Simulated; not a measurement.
**What moves the field gradients of Ta2O5?**

Cell of run 1: a computed structure from the Materials Project (it need not be an observed phase).

```cif
data_Ta2O5
_symmetry_space_group_name_H-M 'Cm'
_symmetry_Int_Tables_number 8
_cell_length_a 12.6606
_cell_length_b 6.9987
_cell_length_c 7.1618
_cell_angle_alpha 90.000
_cell_angle_beta 121.887
_cell_angle_gamma 90.000
loop_
_atom_site_label
_atom_site_type_symbol
_atom_site_symmetry_multiplicity
_atom_site_Wyckoff_symbol
_atom_site_fract_x
_atom_site_fract_y
_atom_site_fract_z
Ta1 Ta 4 b 0.5142 0.7361 0.9848
Ta2 Ta 2 a 0.7882 0.0000 0.0252
Ta4 Ta 2 a 0.7406 0.0000 0.4723
Ta5 Ta 2 a 0.3082 0.0000 0.5718
Ta6 Ta 2 a 0.2440 0.0000 0.9785
O7 O 2 a 0.9620 0.0000 0.0796
O8 O 2 a 0.8324 0.0000 0.3215
O9 O 4 b 0.3627 0.7309 0.6499
O10 O 4 b 0.6634 0.7917 0.9648
O11 O 4 b 0.3644 0.7993 0.0305
O12 O 2 a 0.7143 0.0000 0.7063
O13 O 4 b 0.6236 0.8049 0.2885
O14 O 2 a 0.4722 0.0000 0.8634
O15 O 2 a 0.2792 0.0000 0.2851
O20 O 2 a 0.1931 0.0000 0.6584
O21 O 2 a 0.0594 0.0000 0.8802
```

One atom of each set is listed; the run and its k-mesh use a cell of 21 atoms with edges of 7.23, 7.23, 7.16 Å.

All runs are DFT with the program (plane waves and PAW, scalar-relativistic unless spin–orbit coupling is named, Γ-centred meshes, Fermi–Dirac smearing where given) in this cell.

Run 1: PBE, gradients read without the response of the cores, atoms as given; 420 eV, 4×4×4 k-points, smearing 0.02 eV.
Run 2: r2SCAN, gradients read without the response of the cores, atoms as given; 500 eV, 4×4×4 k-points, smearing 0.02 eV.
Run 3: PBE with spin–orbit coupling, gradients read without the response of the cores, atoms as given; 420 eV, 4×4×4 k-points, smearing 0.02 eV.
Run 4: LDA, gradients read without the response of the cores, atoms as given; 420 eV, 4×4×4 k-points, smearing 0.02 eV; the PAW files are those made for PBE.

```tsv
run	Ta1 V_zz (η)	Ta2 V_zz (η)	Ta4 V_zz (η)	Ta5 V_zz (η)	Ta6 V_zz (η)
1	12.94 (0.81)	-41.2 (0.74)	-33.7 (0.27)	37.7 (0.71)	-16.92 (0.60)
2	13.00 (0.83)	-41.3 (0.75)	-33.4 (0.28)	37.8 (0.70)	-17.07 (0.63)
3	?	?	?	?	?
4	13.15 (0.80)	-42.0 (0.74)	-34.4 (0.26)	37.9 (0.73)	-16.92 (0.64)
```

V_zz in 10²¹ V/m²; 5 of the 16 sets of like atoms are followed.

Task: Estimate the row of run 3.

Result: Ta1: 13.04 (0.81); Ta2: -41.6 (0.73); Ta4: -34.2 (0.27); Ta5: 38.1 (0.71); Ta6: -17.15 (0.57). It lies nearest to run 1, from whose tensors on these sites it differs by 0.53 at most (largest principal value of the difference, on Ta5). Taken one at a time, the functional (between the two that differ most) moves the tensors on these sites by up to 1.00 (largest principal value of the change, on Ta5), spin–orbit coupling by 0.53 (Ta5).

In run 4 the atoms aren't at the calculated equilibrium (largest force 0.42 eV/Å). The cell isn't the equilibrium one in run 4 (calculated pressure -7 GPa), and the entry's cell may itself be off.

Run times: 4 timed runs behind this (inputs of 21 atoms) took 80 s to 12 min of wall time each, on one thread of Intel Xeon Platinum 8259CL (Skylake/Cascade Lake). Launch command: `dft run input.yaml --threads 1 --pin off --max-ram 3072MiB --backend cpu --events-out ev --progress --plain --runs-dir out`. The hosts were shared with other jobs. The program was a development build.
